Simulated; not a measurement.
Set up this calculation, as the native input.

```yaml
Task: relaxation of cell and atoms
Functional: PBEsol
Dispersion: D4
Potentials_or_basis: built-in PAW
Cutoff: "420 eV (not typed: the program's choice for these potentials)"
k_mesh: 8 × 8 × 4
Occupations: fermi-dirac, width 0.05 eV
Spin: no spin polarisation
```

HfTe2:

```
CELL_PARAMETERS angstrom
3.99240 0.00000 0.00000
-1.99620 3.45752 0.00000
0.00000 0.00000 7.03236
ATOMIC_POSITIONS crystal
Hf 0.00000 0.00000 0.00000
Te 0.66667 0.33333 0.75270
Te 0.33333 0.66667 0.24730
```

The cell is a database's computed one.

The input as run:

input.yaml

```yaml
crystal:
  lattice:
    - [3.9924001523, 0.0, 0.0]
    - [-1.9962000762, 3.457519954, 0.0]
    - [0.0, 0.0, 7.03236271]
  atoms:
    - { symbol: Hf, position: [0.0, 0.0, 0.0] }
    - { symbol: Te, position: [0.6666666667, 0.3333333333, 0.75269935] }
    - { symbol: Te, position: [0.3333333333, 0.6666666667, 0.24730065] }
hamiltonian:
  xc: pbesol
  pseudopotentials: { kind: paw }
  dispersion: d4
kpoints:
  mp_grid: { grid: [8, 8, 4] }
scf:
  occupations: { method: fermi_dirac, width: 0.05 }
output:
  forces: true
  stress: true
relax:
  f_tol: 0.01
  max_steps: 40
  cell: { stress_tol: 0.05 }
```

Potentials or basis: built-in PAW.

Command:

```sh
$ dft run input.yaml --threads 2 --pin off --max-ram 5120MiB --backend cpu --events-out ev --progress --plain --runs-dir out
```

Results of the run:

| Quantity | Value |
| --- | --- |
| Relaxed volume | 27.51 Å³/atom |
| Relaxed cell | a = 3.838 Å, b = 3.838 Å, c = 6.471 Å, α = 90.00°, β = 90.00°, γ = 120.00° |
| Space group after relaxing (to 0.05 Å) | P-3m1 (No. 164) |
| Energy gained by relaxing | 54.6 meV/atom |
| Ionic steps | 7 |
| Pressure after relaxing | 0.0 GPa |

Caveat: the plane-wave basis is chosen anew once the cell has moved, so the energies of steps on either side of that aren't comparable; the PAW data sets come from PBE, with cores solved anew for the run's functional, which leaves a small shift of forces and pressure.

Run time: 19 s on 2 threads of Arm Neoverse V1, on a shared host, peak memory 0.44 GiB.
